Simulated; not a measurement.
# SrGe2Pd2: one candidate structure

Where does SrGe2Pd2 go from the start given, structure listed in a database for this formula (I4/mmm, No. 139)?

Method: DFT PBEsol, scalar-relativistic, plane waves, PAW.

## (1) Starting point

The structure is tetragonal, space group I4/mmm (No. 139). Conventional cell: a = 4.402 Å, b = 4.402 Å, c = 10.282 Å, α = 90.00°, β = 90.00°, γ = 90.00°. Around Sr (site symmetry 4/mmm) lie 8 Pd at 3.38 Å and 10 Ge at 3.39 to 3.81 Å. Around Ge (site symmetry 4mm) lie 4 Pd at 2.52 Å and 1 Ge at 2.67 Å. Pd (site symmetry -4m2) has 4 Ge at 2.52 Å as nearest neighbours.

Coordinates:

```
Sr Ge Pd
1.0
    -2.20098    2.20098    5.14075
     2.20098   -2.20098    5.14075
     2.20098    2.20098   -5.14075
Sr Ge Pd
1 2 2
Direct
  0.00000 0.00000 0.00000
  0.62971 0.62971 0.00000
  0.37029 0.37029 0.00000
  0.25000 0.75000 0.50000
  0.75000 0.25000 0.50000
```

## (2) Quick check of gap, pressure and forces

Contents of input.yaml:

```yaml
crystal:
  lattice:
    - [-2.20098446, 2.20098446, 5.14075181]
    - [2.20098446, -2.20098446, 5.14075181]
    - [2.20098446, 2.20098446, -5.14075181]
  atoms:
    - { symbol: Sr, position: [0.0, 0.0, 0.0] }
    - { symbol: Ge, position: [0.62971105, 0.62971105, 0.0] }
    - { symbol: Ge, position: [0.37028895, 0.37028895, 0.0] }
    - { symbol: Pd, position: [0.25, 0.75, 0.5] }
    - { symbol: Pd, position: [0.75, 0.25, 0.5] }
basis:
  ecutwfc: 420
kpoints:
  mp_grid: { grid: [6, 6, 6] }
hamiltonian:
  xc: pbesol
scf:
  occupations: { method: gaussian, width: 0.1 }
  lower_state_search: "off"
output:
  forces: true
  stress: true
  eigenvalues: true
```

Launch:

```sh
$ dft run input.yaml --threads 1 --pin off --max-ram 2560MiB --backend cpu --events-out ev --progress --plain --runs-dir out
```

Log (excerpt; [...] marks lines left out):

```text
[...]
SCF converged after 9 iterations
Free energy (F): -25816.203612 eV
[...]
E sigma→0 (E₀):  -25816.195522 eV
Entropy (-TS):   -0.016179 eV (-3.236 meV/atom)
Fermi energy:    12.811887 eV
[...]
--- Forces (eV/Å), atoms counted from 1 ---
  atom   1  Sr    -0.00000000    -0.00000000    -0.00000000
  atom   2  Ge     0.00000000     0.00000000     0.08264932
  atom   3  Ge     0.00000000     0.00000000    -0.08264932
  atom   4  Pd     0.00000000    -0.00000000     0.00000000
  atom   5  Pd     0.00000000     0.00000000     0.00000000
[...]
--- Stress (GPa, compression-positive) ---
       -2.593804      -0.000000      -0.000000
       -0.000000      -2.593804       0.000000
        0.000000       0.000000      -2.178557
  P = ⅓ Tr σ = -2.4554 GPa (-24.554 kbar)
--- Band table (eV; the first three rows and the last of 30) ---
[...]
```

Wall time 7.5 s (1 thread of Arm Neoverse V2, shared host); peak memory 0.45 GiB.

Read-out: pressure -2.5 GPa, largest force 0.08 eV/Å, gap on this mesh none (metal). By this gap the next run takes a mesh of 12×12×12.

## (3) Full relaxation

input.yaml, as its differences from that of step 2:

```diff
@@ -14,3 +14,3 @@
 kpoints:
-  mp_grid: { grid: [6, 6, 6] }
+  mp_grid: { grid: [12, 12, 12] }
 hamiltonian:
@@ -19,3 +19,2 @@
   occupations: { method: gaussian, width: 0.1 }
-  lower_state_search: "off"
 output:
@@ -24 +23,6 @@
   eigenvalues: true
+relax:
+  adjacent_minimum: "off"
+  f_tol: 0.01
+  max_steps: 80
+  cell: { stress_tol: 0.05 }
```

Launch:

```sh
$ dft run input.yaml --threads 1 --pin off --max-ram 2560MiB --backend cpu --events-out ev --progress --plain --runs-dir out
```

Log:

```text
Warning: RAYON_NUM_THREADS=1 ignored (pool sized by the plan → 1); use --threads N
Engine: dft, aarch64-unknown-linux-gnu
Pseudopotentials: kind: paw
Pseudopotential: Sr, paw, valence charge 10, recommended cutoff 420 eV (normal), Sr.paw
Pseudopotential: Ge, paw, valence charge 14, recommended cutoff 420 eV (normal), Ge.paw
Pseudopotential: Pd, paw, valence charge 18, recommended cutoff 420 eV (normal), Pd.paw
Functional definition: PBEsol
  exchange = pbesol_x
  correlation = pbesol_c
Crystal: 5 atoms, lattice volume = 99.614 Å³
Basis set: ecut = 420 eV, 1961 PW (Γ), exchange–correlation on 90×90×90 points (8 copies of the dense FFT grid, shifted against one another)
Bands: 45, of which v1, the nominal top of the filled ones, is band 37 counted from 1 (36 counted from 0)
Symmetry: 16 space group operations
Space group: I4/mmm (ITA 139), of the structure as read, at distance tolerance 4.6e-5 Å
k-points: 163 of 1728
Non-local potential: Sr, projectors of the file, l = 0: 3, l = 1: 2, l = 2: 2
Non-local potential: Ge, projectors of the file, l = 0: 2, l = 1: 2, l = 2: 3, l = 3: 1
Non-local potential: Pd, projectors of the file, l = 0: 2, l = 1: 2, l = 2: 2, l = 3: 1
PAW form: soft (Blöchl's): semilocal exchange-correlation on the pseudo side does not see the compensation charge
PAW frozen core: Sr, regenerated for the run's functional, and the local potential with it (the file was generated under x = pbe(κ = 0.804, μ = 0.2195149727645171), c = pbe(β = 0.06672455060314922))
PAW frozen core: Ge, regenerated for the run's functional, and the local potential with it (the file was generated under x = pbe(κ = 0.804, μ = 0.2195149727645171), c = pbe(β = 0.06672455060314922))
PAW frozen core: Pd, regenerated for the run's functional, and the local potential with it (the file was generated under x = pbe(κ = 0.804, μ = 0.2195149727645171), c = pbe(β = 0.06672455060314922))
PAW one-centre angular grid: Sr, 110 points (default); XC on 64 Gauss nodes
PAW one-centre angular grid: Ge, 590 points (default); XC on 64 Gauss nodes
PAW one-centre angular grid: Pd, 590 points (default); XC on 64 Gauss nodes
Initial density: superposition of atomic densities (neutral atoms: chi_scale 0, normalization atom), corrected by the library's trained network
Initial wavefunctions: pseudopotential atomic-orbital guess
Functional: x = pbesol(κ = 0.804, μ = 0.12345679012345678), c = pbesol(β = 0.046)
SCF iter   1: F=—  HF=-25816.206353 eV  |F-HF|=—  |Δ(HF+E_count)|=         —  Δρ=5.13e-3  dr2=2.44e-2  ethr=1.77e-3  ⟨swp⟩=7.2  Hψ=30467  notcnv=0  defer=59
preconditioner: auto → Kerker (q_TF=auto, 2.596 Å⁻¹)  [metal: Δε(μ)=0.009 eV  Ē_g=16.182 eV  σ=0.100 eV  W_gap=0.05  n_scr=32 (ndim 8)  ℏωp=27.8 eV  f_vac=0.000  D(μ)=2.87/eV (n_scr^D=14)]
SCF iter   2: F=—  HF=-25816.204417 eV  |F-HF|=—  |Δ(HF+E_count)|=   1.94e-3  Δρ=2.53e-3  dr2=8.24e-3  ethr=3.30e-5  ⟨swp⟩=3.0  Hψ=15633  notcnv=0  defer=88
SCF iter   3: F=—  HF=-25816.202901 eV  |F-HF|=—  |Δ(HF+E_count)|=   1.52e-3  Δρ=6.93e-4  dr2=5.64e-4  ethr=1.11e-5  ⟨swp⟩=2.0  Hψ=9040  notcnv=0  defer=88
SCF iter   4: F=—  HF=-25816.202797 eV  |F-HF|=—  |Δ(HF+E_count)|=   1.04e-4  Δρ=2.89e-4  dr2=1.74e-4  ethr=7.62e-7  ⟨swp⟩=2.1  Hψ=11578  notcnv=0  defer=88
SCF iter   5: F=—  HF=-25816.202757 eV  |F-HF|=—  |Δ(HF+E_count)|=   4.05e-5  Δρ=1.36e-4  dr2=4.86e-5  ethr=2.35e-7  ⟨swp⟩=2.0  Hψ=10312  notcnv=0  defer=88
SCF iter   6: F=—  HF=-25816.202836 eV  |F-HF|=—  |Δ(HF+E_count)|=   7.94e-5  Δρ=4.72e-5  dr2=3.34e-6  ethr=6.56e-8  ⟨swp⟩=2.0  Hψ=9383  notcnv=0  defer=88
SCF iter   7: F=—  HF=-25816.202835 eV  |F-HF|=—  |Δ(HF+E_count)|=   5.94e-7  Δρ=2.33e-5  dr2=1.34e-6  ethr=4.52e-9  ⟨swp⟩=2.0  Hψ=9838  notcnv=0  defer=88
SCF iter   8: F=—  HF=-25816.202835 eV  |F-HF|=—  |Δ(HF+E_count)|=   3.05e-7  Δρ=6.34e-6  dr2=1.23e-7  ethr=1.81e-9  ⟨swp⟩=2.1  Hψ=8572  notcnv=0  defer=88
SCF iter   9: F=-25816.202835 eV  HF=-25816.202835 eV  |F-HF|=1.38e-8  |Δ(HF+E_count)|=   2.95e-8  Δρ=2.56e-6  dr2=1.59e-8  ethr=1.35e-10  ⟨swp⟩=9.3  Hψ=29199  notcnv=0
SCF 1 converged in 9 iterations: F = -25816.202835 eV  dr2 = 1.59e-8
relax step   1: F+E_penalty+E_count = -25816.20283515 eV  Δ(F+E_penalty+E_count) = +0.000e0 eV  max|allowed force component| = 8.820e-2 eV/Å  Δτ_max = 0.0000 Å  P = -2.290 GPa  Ω = 99.614 Å³  (9 SCF iters, dr2 threshold 1.00e-7 eV, accepted)
Crystal: 5 atoms, lattice volume = 96.602 Å³
Basis set: ecut = 420 eV, 1905 PW (Γ), exchange–correlation on 90×90×90 points (8 copies of the dense FFT grid, shifted against one another)
Initial density: handed on by an earlier stage of this run
Initial wavefunctions: those handed on with the density
iter 1 solved again at ethr=1.51e-4 eV; its pass at ethr=3.10e-3 eV (dr2=1.12e-1 eV) is discarded
SCF iter   1: F=—  HF=-25816.240231 eV  |F-HF|=—  |Δ(HF+E_count)|=         —  Δρ=7.10e-3  dr2=1.12e-1  ethr=1.51e-4  ⟨swp⟩=1.4  Hψ=35581  notcnv=0
preconditioner: auto → Kerker (q_TF=auto, 2.610 Å⁻¹)  [metal: Δε(μ)=0.008 eV  Ē_g=16.329 eV  σ=0.100 eV  W_gap=0.05  n_scr=32 (ndim 8)  ℏωp=28.3 eV  f_vac=0.000  D(μ)=2.85/eV (n_scr^D=14)]
SCF iter   2: F=—  HF=-25816.227000 eV  |F-HF|=—  |Δ(HF+E_count)|=   1.32e-2  Δρ=3.29e-3  dr2=3.25e-2  ethr=1.51e-4  ⟨swp⟩=1.0  Hψ=7335  notcnv=0
SCF iter   3: F=—  HF=-25816.221086 eV  |F-HF|=—  |Δ(HF+E_count)|=   5.91e-3  Δρ=8.92e-4  dr2=3.36e-3  ethr=4.39e-5  ⟨swp⟩=1.7  Hψ=7634  notcnv=0
SCF iter   4: F=—  HF=-25816.220366 eV  |F-HF|=—  |Δ(HF+E_count)|=   7.20e-4  Δρ=3.18e-4  dr2=1.69e-4  ethr=4.54e-6  ⟨swp⟩=2.0  Hψ=9159  notcnv=0
SCF iter   5: F=—  HF=-25816.220415 eV  |F-HF|=—  |Δ(HF+E_count)|=   4.88e-5  Δρ=1.24e-4  dr2=1.66e-5  ethr=2.29e-7  ⟨swp⟩=2.0  Hψ=11902  notcnv=0
SCF iter   6: F=—  HF=-25816.220398 eV  |F-HF|=—  |Δ(HF+E_count)|=   1.61e-5  Δρ=5.90e-5  dr2=4.60e-6  ethr=2.24e-8  ⟨swp⟩=2.0  Hψ=11893  notcnv=0
SCF iter   7: F=-25816.220397 eV  HF=-25816.220397 eV  |F-HF|=1.92e-7  |Δ(HF+E_count)|=   1.13e-6  Δρ=1.34e-5  dr2=2.86e-7  ethr=6.76e-10  ⟨swp⟩=5.0  Hψ=35503  notcnv=0
SCF 2 converged in 7 iterations: F = -25816.220397 eV  dr2 = 2.86e-7
relax step   2: F+E_penalty+E_count = -25816.22039714 eV  Δ(F+E_penalty+E_count) = -1.756e-2 eV  max|allowed force component| = 4.366e-2 eV/Å  Δτ_max = 0.0076 Å  P = +0.528 GPa  Ω = 96.602 Å³  energy of the carried Pulay correction = +5.399e-4 eV  (7 SCF iters, dr2 threshold 5.00e-7 eV, accepted)
Crystal: 5 atoms, lattice volume = 97.117 Å³
Basis set: ecut = 420 eV, 1921 PW (Γ), exchange–correlation on 90×90×90 points (8 copies of the dense FFT grid, shifted against one another)
iter 1 solved again at ethr=3.87e-6 eV; its pass at ethr=3.10e-3 eV (dr2=2.87e-3 eV) is discarded
SCF iter   1: F=—  HF=-25816.221644 eV  |F-HF|=—  |Δ(HF+E_count)|=         —  Δρ=1.23e-3  dr2=3.32e-3  ethr=3.87e-6  ⟨swp⟩=2.4  Hψ=30999  notcnv=0
preconditioner: auto → Kerker (q_TF=auto, 2.607 Å⁻¹)  [metal: Δε(μ)=0.031 eV  Ē_g=16.353 eV  σ=0.100 eV  W_gap=0.17  n_scr=32 (ndim 8)  ℏωp=28.2 eV  f_vac=0.000  D(μ)=2.77/eV (n_scr^D=14)]
SCF iter   2: F=—  HF=-25816.221244 eV  |F-HF|=—  |Δ(HF+E_count)|=   4.00e-4  Δρ=5.53e-4  dr2=9.16e-4  ethr=3.87e-6  ⟨swp⟩=1.0  Hψ=7335  notcnv=0
SCF iter   3: F=—  HF=-25816.221068 eV  |F-HF|=—  |Δ(HF+E_count)|=   1.76e-4  Δρ=1.64e-4  dr2=1.11e-4  ethr=1.24e-6  ⟨swp⟩=1.5  Hψ=7509  notcnv=0
SCF iter   4: F=—  HF=-25816.221126 eV  |F-HF|=—  |Δ(HF+E_count)|=   5.83e-5  Δρ=6.23e-5  dr2=6.41e-6  ethr=1.50e-7  ⟨swp⟩=2.0  Hψ=8932  notcnv=0
SCF iter   5: F=—  HF=-25816.221125 eV  |F-HF|=—  |Δ(HF+E_count)|=   1.33e-6  Δρ=2.61e-5  dr2=7.33e-7  ethr=8.66e-9  ⟨swp⟩=2.0  Hψ=11908  notcnv=0
SCF iter   6: F=-25816.221124 eV  HF=-25816.221124 eV  |F-HF|=1.03e-7  |Δ(HF+E_count)|=   7.54e-7  Δρ=1.17e-5  dr2=1.77e-7  ethr=6.76e-10  ⟨swp⟩=6.1  Hψ=29795  notcnv=0
SCF 3 converged in 6 iterations: F = -25816.221124 eV  dr2 = 1.77e-7
relax step   3: F+E_penalty+E_count = -25816.22112395 eV  Δ(F+E_penalty+E_count) = -7.268e-4 eV  max|allowed force component| = 7.307e-3 eV/Å  Δτ_max = 0.0002 Å  P = -0.019 GPa  Ω = 97.117 Å³  energy of the carried Pulay correction = +4.464e-4 eV  (6 SCF iters, dr2 threshold 5.00e-7 eV, accepted)
Basis set: ecut = 420 eV, 1921 PW (Γ), exchange–correlation on 80×80×80 points (8 copies of the dense FFT grid, shifted against one another)
Initial wavefunctions: pseudopotential atomic-orbital guess (no wavefunctions were taken with the density)
iter 1 solved again at ethr=3.56e-6 eV; its pass at ethr=3.10e-3 eV (dr2=2.63e-3 eV) is discarded
SCF iter   1: F=—  HF=-25816.220638 eV  |F-HF|=—  |Δ(HF+E_count)|=         —  Δρ=3.34e-5  dr2=3.94e-7  ethr=3.56e-6  ⟨swp⟩=3.3  Hψ=47277  notcnv=0
eigensolver tolerance schedule: the retry pair's looser diagonalisation over-reported the residual by 6680.48 of it (diagonalisation noise at an unbounded share of the residual, at the tolerance the schedule requests for it); recorded, not acted on — ethr = c·dr2/N_el stays at c = 1.0e-1
preconditioner: auto → Kerker (q_TF=auto, 2.607 Å⁻¹)  [metal: Δε(μ)=0.027 eV  Ē_g=16.346 eV  σ=0.100 eV  W_gap=0.15  n_scr=32 (ndim 8)  ℏωp=28.2 eV  f_vac=0.000  D(μ)=2.78/eV (n_scr^D=14)]
SCF iter   2: F=—  HF=-25816.220646 eV  |F-HF|=—  |Δ(HF+E_count)|=   7.40e-6  Δρ=1.71e-5  dr2=1.26e-7  ethr=5.33e-10  ⟨swp⟩=3.3  Hψ=18121  notcnv=0
SCF iter   3: F=—  HF=-25816.220646 eV  |F-HF|=—  |Δ(HF+E_count)|=   2.22e-8  Δρ=6.97e-6  dr2=3.83e-8  ethr=1.70e-10  ⟨swp⟩=2.0  Hψ=12686  notcnv=0
SCF iter   4: F=—  HF=-25816.220646 eV  |F-HF|=—  |Δ(HF+E_count)|=   4.43e-9  Δρ=1.79e-6  dr2=5.95e-9  ethr=5.18e-11  ⟨swp⟩=2.8  Hψ=11948  notcnv=0
SCF iter   5: F=—  HF=-25816.220646 eV  |F-HF|=—  |Δ(HF+E_count)|=   1.02e-9  Δρ=9.30e-7  dr2=1.90e-9  ethr=8.04e-12  ⟨swp⟩=2.0  Hψ=9521  notcnv=0
SCF iter   6: F=—  HF=-25816.220646 eV  |F-HF|=—  |Δ(HF+E_count)|=  4.44e-10  Δρ=1.80e-7  dr2=7.48e-11  ethr=2.57e-12  ⟨swp⟩=2.0  Hψ=10271  notcnv=0
SCF iter   7: F=-25816.220646 eV  HF=-25816.220646 eV  |F-HF|=1.09e-11  |Δ(HF+E_count)|=  1.09e-11  Δρ=4.99e-8  dr2=5.87e-12  ethr=1.00e-12  ⟨swp⟩=5.1  Hψ=26519  notcnv=0
SCF 4 converged in 7 iterations: F = -25816.220646 eV  dr2 = 5.87e-12
relax step   4: F+E_penalty+E_count = -25816.22064565 eV  Δ(F+E_penalty+E_count) = +4.783e-4 eV  max|allowed force component| = 7.404e-3 eV/Å  Δτ_max = 0.0000 Å  P = -0.015 GPa  Ω = 97.117 Å³  stress off target by 3.90e-2 GPa  SCF on the basis re-selected at this cell (its energy is not comparable with the rows above)  (7 SCF iters)
basis re-selected at this cell: Δ(F+E_penalty+E_count) = +4.783e-4 eV, ΔP = +0.004 GPa vs the last step (what re-selecting the basis moved, of the pressure what is left beyond the Pulay correction that the steps carried, after the strain that the cell walked since its last selection, with what the two solves' SCF thresholds leave and, on support functions, any second-order correction that the steps lacked; it is no measure of the basis error at this ecutwfc). The dense FFT grid was sized anew with the basis: this SCF ran on 40×40×40 points, the steps before it on 45×45×45, so part of this shift can come from that change (see relax.cell in the input reference). This SCF's stress stands 3.90e-2 GPa from its target on what of the cell is left free (relax.cell.stress_tol is 5.00e-2 GPa) and its largest allowed force component is 7.40e-3 eV/Å (relax.f_tol is 1.00e-2 eV/Å): within both
SCF converged after 7 iterations
Free energy (F): -25816.220646 eV
Harris-Foulkes:  -25816.220646 eV  (|F-HF|=1.09e-11)
Internal energy: -25816.206760 eV  (E = F + TS)
E sigma→0 (E₀):  -25816.213703 eV
Entropy (-TS):   -0.013885 eV (-2.777 meV/atom)
Fermi energy:    13.269397 eV
--- Per-component energies (eV) ---
  E_band       = -737.567754
  E_kinetic    = 1500.196333
  E_local      = -10430.016728  (includes V_loc(G=0)·N_el)
  E_nonlocal   = 1480.994153
  E_hartree    = 4378.288140
  E_xc         = -659.725221
  E_vxc        = -717.028388  (∫ρ·V_xc dr)
  E_paw        = -13972.909585  (= ΣΔE_a)
  E_vpaw       = -1328.290136  (= ΣTr[D̂ρ^β])
  E_aug_tail   = 0.000942  (compensation charges beyond the density's cutoff)
  E_ewald      = -8115.610063
  E_core_change = 2.575268  (= ΣΔE_core)
  E_smearing   = -0.013885  (= −TS)
  E_closure    = 0.000000  (closes the sum)
  Σ components = -25816.220646   (vs F -25816.220646, Δ=0.00e0)
--- Forces (eV/Å), atoms counted from 1 ---
  atom   1  Sr    -0.00000000     0.00000000    -0.00000000
  atom   2  Ge     0.00000000     0.00000000    -0.00740449
  atom   3  Ge     0.00000000     0.00000000     0.00740449
  atom   4  Pd     0.00000000     0.00000000     0.00000000
  atom   5  Pd     0.00000000     0.00000000     0.00000000
  max |Σ_I F_I| component: 9.02e-17 eV/Å
--- Stress (GPa, compression-positive) ---
       -0.002688       0.000000       0.000000
        0.000000      -0.002688      -0.000000
        0.000000       0.000000      -0.038965
  P = ⅓ Tr σ = -0.0148 GPa (-0.148 kbar)
--- Band table (eV; the first three rows and the last of 163) ---
  k-point 0: bands = ["-71.4518", "-71.4444", "-37.2520", "-37.2520", "-37.1992", "-37.1942", "-37.1942", "-37.1877", "-21.4992", "-11.1711", "-11.1221", "-11.1221", "-11.0748", "-11.0737", "-11.0737", "-11.0716", "-11.0614", "-11.0496", "-11.0384", "-3.6046", "-3.5912", "-3.5912", "2.5438", "5.1286", "7.7618", "8.8018", "8.8018", "8.9145", "10.1811", "10.1811", "10.3304", "10.6241", "10.9070", "11.4274", "11.7561", "12.3933", "12.3933", "14.2392", "15.2195", "15.2195", "16.7256", "17.4251", "17.8205", "18.2005", "18.7847"]
  k-point 1: bands = ["-71.4515", "-71.4446", "-37.2524", "-37.2478", "-37.1988", "-37.1985", "-37.1939", "-37.1880", "-21.4985", "-11.1712", "-11.1226", "-11.1224", "-11.0747", "-11.0743", "-11.0738", "-11.0711", "-11.0613", "-11.0498", "-11.0383", "-3.6034", "-3.6031", "-3.5978", "2.6405", "5.1446", "7.8516", "8.6643", "8.8620", "9.0220", "9.8470", "10.1511", "10.5895", "10.6973", "10.8317", "11.2982", "11.3944", "12.3828", "12.5575", "13.8814", "14.6739", "15.7654", "17.0928", "17.9018", "17.9620", "18.2711", "18.9070"]
  k-point 2: bands = ["-71.4509", "-71.4453", "-37.2537", "-37.2363", "-37.2104", "-37.1977", "-37.1929", "-37.1890", "-21.4968", "-11.1713", "-11.1239", "-11.1230", "-11.0754", "-11.0744", "-11.0740", "-11.0702", "-11.0609", "-11.0503", "-11.0380", "-3.6328", "-3.6158", "-3.5990", "2.8992", "5.1887", "8.0108", "8.5281", "9.0320", "9.2067", "9.5555", "9.9066", "10.5001", "10.6435", "10.7053", "11.0422", "11.2662", "12.3522", "12.6558", "13.3967", "14.0069", "16.7652", "17.3870", "17.6902", "18.7237", "19.0549", "19.5102"]
  k-point 162: bands = ["-71.4518", "-71.4444", "-37.2520", "-37.2520", "-37.1993", "-37.1942", "-37.1942", "-37.1876", "-21.4985", "-11.1720", "-11.1243", "-11.1243", "-11.0780", "-11.0715", "-11.0715", "-11.0685", "-11.0559", "-11.0551", "-11.0371", "-3.6475", "-3.5892", "-3.5892", "3.4890", "3.8855", "7.9174", "8.8174", "8.8174", "8.9312", "9.5534", "9.9810", "9.9810", "10.2417", "10.9079", "11.7559", "12.3526", "12.3526", "14.6937", "14.7774", "15.8030", "16.3603", "17.2060", "17.2060", "17.5783", "17.9976", "18.5309"]
--- Relaxed structure (3 steps of the walk, 3 accepted, 1 SCFs on fresh bases) ---
  F+E_penalty+E_count = -25816.22064565 eV   max|allowed force component| = 7.404e-3 eV/Å   (the final SCF, on the basis selected at the relaxed cell)
  cell:  # Å, volume = 97.1166 Å³
    - [-2.1823750683211682, 2.1823750683211682, 5.097703630243241]
    - [2.1823750683211682, -2.1823750683211682, 5.097703630243241]
    - [2.1823750683211682, 2.1823750683211682, -5.097703630243241]
  atoms:
    - { symbol: Sr, position: [1.0545171334438335e-21, 1.0545171334438559e-21, -3.281366780505181e-35] }
    - { symbol: Ge, position: [0.6289907841956913, 0.6289907841956913, 6.836180792719127e-36] }
    - { symbol: Ge, position: [0.37100921580430873, 0.37100921580430873, 1.0937889268350603e-35] }
    - { symbol: Pd, position: [0.24999999999999997, 0.75, 0.5] }
    - { symbol: Pd, position: [0.75, 0.24999999999999997, 0.5] }
```

Run time: 2.7 min. Hardware: 1 thread of Arm Neoverse V2, shared host; peak memory 0.79 GiB.

Relaxation path:

```csv
step,E - E(step 1) (eV/cell),largest force component (eV/Å),pressure (GPa),volume (Å³)
1,0.0000,0.0882,-2.29,99.61
2,-0.0176,0.0437,0.53,96.60
3,-0.0183,0.0073,-0.02,97.12
4,-0.0178,0.0074,-0.01,97.12
```

Step 1 is the start. Step 4 repeats the geometry before it on a plane-wave basis chosen anew for that cell, so its energy need not be comparable with the rows above.

Lengths and angles in the start's conventional setting:

|  | before | after | change |
| --- | --- | --- | --- |
| a (Å) | 4.402 | 4.365 | -0.8 % |
| b (Å) | 4.402 | 4.365 | -0.8 % |
| c (Å) | 10.282 | 10.195 | -0.8 % |
| volume (Å³/atom) | 19.92 | 19.42 | -2.5 % |
| shortest distance (Å) | 2.525 | 2.507 | -0.7 % |
| space group (0.01 Å) | I4/mmm | I4/mmm | same |

Forces and stress were held to the start's 16 operations: a distortion of lower symmetry was not tested.

(Part 1 of 2 ends here.)
